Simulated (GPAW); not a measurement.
Runs of GPAW 26.7.0 on ZrTiN2. It takes space group P4/mmm (No. 123, tetragonal). The conventional cell has a = 3.159 Å, b = 3.159 Å, c = 4.460 Å, α = 90.00°, β = 90.00°, γ = 90.00°. Zr (site symmetry 4/mmm) has 6 N at 2.23 Å as nearest neighbours. Ti (site symmetry 4/mmm) is surrounded by 6 N at 2.23 Å. N (site symmetry 4/mmm) is surrounded by 2 Ti at 2.23 Å and 4 Zr at 2.23 Å. Around N (site symmetry 4/mmm) lie 2 Zr at 2.23 Å and 4 Ti at 2.23 Å. The cell comes from a database or a generator and needn't be the stable form of this composition.

| task | level | potentials or basis | U | cell | k mesh | cutoff (eV) | smearing | maxiter | band path | band points | convergence | optimizer | gap on the mesh (eV) | pressure (GPa) | relaxed volume (Å³/atom) |
| --- | --- | --- | --- | --- | --- | --- | --- | --- | --- | --- | --- | --- | --- | --- | --- |
| band structure | r2SCAN | GPAW PAW data sets (gpaw-data 1.2.1), pw | - | as given | 7 × 7 × 5 | 800 | fermi-dirac 0.05 eV | 150 | GXMGZRAZ,XR,MA | 100 | - | - | - | -5.4 | - |
| single point | LDA | the program's PAW data sets (release 1.2.1) made for this functional, pw | - | as given | 7 × 7 × 5 | 600 | fermi-dirac 0.05 eV | 120 | - | - | default | - | none | -23.5 | - |
| band structure | PBEsol+U | PAW data sets generated in the run's folder for this functional, pw | Ti d U = 8 eV | as given | 7 × 7 × 5 | 800 | fermi-dirac 0.05 eV | 150 | GXMGZRAZ,XR,MA | 80 | - | - | - | (a) | - |
| single point | PBEsol | PAW data sets generated in the run's folder for this functional, pw | - | as given | 8 × 8 × 6 | 800 | fermi-dirac 0.05 eV | 150 | - | - | - | - | none | -11.1 | - |
| relaxation of cell and atoms | PBEsol+D3 | PAW data sets generated in the run's folder for this functional, pw | - | relaxed | 6 × 6 × 5 | 800 | fermi-dirac 0.05 eV | 150 | - | - | density=1e-05 forces=0.0001 | BFGS | none | 0.0 | 10.46 |
| band structure | PBEsol+U | PAW data sets generated in the run's folder for this functional, pw | Ti d U = 6 eV | as given | 7 × 7 × 5 | 800 | fermi-dirac 0.05 eV | 150 | GXMGZRAZ,XR,MA | 80 | - | - | - | -7.6 | - |
| band structure | PBEsol+U | PAW data sets generated in the run's folder for this functional, pw | Ti d U = 2 eV | as given | 7 × 7 × 5 | 800 | fermi-dirac 0.05 eV | 150 | GXMGZRAZ,XR,MA | 80 | - | - | - | -10.1 | - |
| band structure | PBEsol+U | PAW data sets generated in the run's folder for this functional, pw | Ti d U = 4 eV | as given | 7 × 7 × 5 | 800 | fermi-dirac 0.05 eV | 150 | GXMGZRAZ,XR,MA | 80 | - | - | - | -8.9 | - |
| band structure | PBEsol+U | PAW data sets generated in the run's folder for this functional, pw | Ti d U = 1 eV | as given | 7 × 7 × 5 | 800 | fermi-dirac 0.05 eV | 150 | GXMGZRAZ,XR,MA | 80 | - | - | - | -10.7 | - |
| band structure | PBEsol+U | PAW data sets generated in the run's folder for this functional, pw | Ti d U = 3 eV | as given | 7 × 7 × 5 | 800 | fermi-dirac 0.05 eV | 150 | GXMGZRAZ,XR,MA | 80 | - | - | - | (b) | - |
| relaxation of cell and atoms | PBEsol | PAW data sets generated in the run's folder for this functional, pw | - | relaxed | 6 × 6 × 5 | 800 | fermi-dirac 0.05 eV | 150 | - | - | density=1e-05 forces=0.0001 | BFGS | none | -0.1 | 10.65 |
| single point | LDA | the program's PAW data sets (release 1.2.1) made for this functional, pw | - | as given | 8 × 8 × 6 | 800 | gaussian 0.1 eV | 150 | - | - | - | - | none | -17.0 | - |

Alike in all rows: no spin polarisation.

Task: Fill in the values left out.

Result: (a) -5.8; (b) -9.5.

Caveats: U without spin polarisation on a metal has little footing (some runs); so large a pressure means that the cell lies far from this level's equilibrium, or that cutoff or potentials fall short (some runs); the real-space grid changes only in steps as the cell moves (some runs); the PAW data sets were made with another functional, which shifts forces and pressure a little (some runs); the cutoff is short for stress and forces, so pressures can be off by a GPa or more (some runs); pairwise dispersion overbinds metals, which lowers pressure and volume (some runs).

A k mesh can miss the band edges, and the runs leave out spin-orbit coupling on Zr.

A gap of «none» marks a metal or a gap under the smearing width.

Not every run made on this cell is shown here.

Wall times with 4 atoms in the input: LDA single point (2 runs), 27 to 90 s each; PBEsol single point, 66 s; PBEsol+U band structure (6 runs), 1.9 to 2.6 min each; PBEsol cell relaxation, 3.2 min; PBEsol+D3 cell relaxation, 3.3 min; r2SCAN band structure, 6.1 min. They ran on one thread of various AMD EPYC, Arm Neoverse and Intel Xeon processors. The times give a sense of scale, and aren't a controlled comparison. The hosts were shared, so the times are rough.
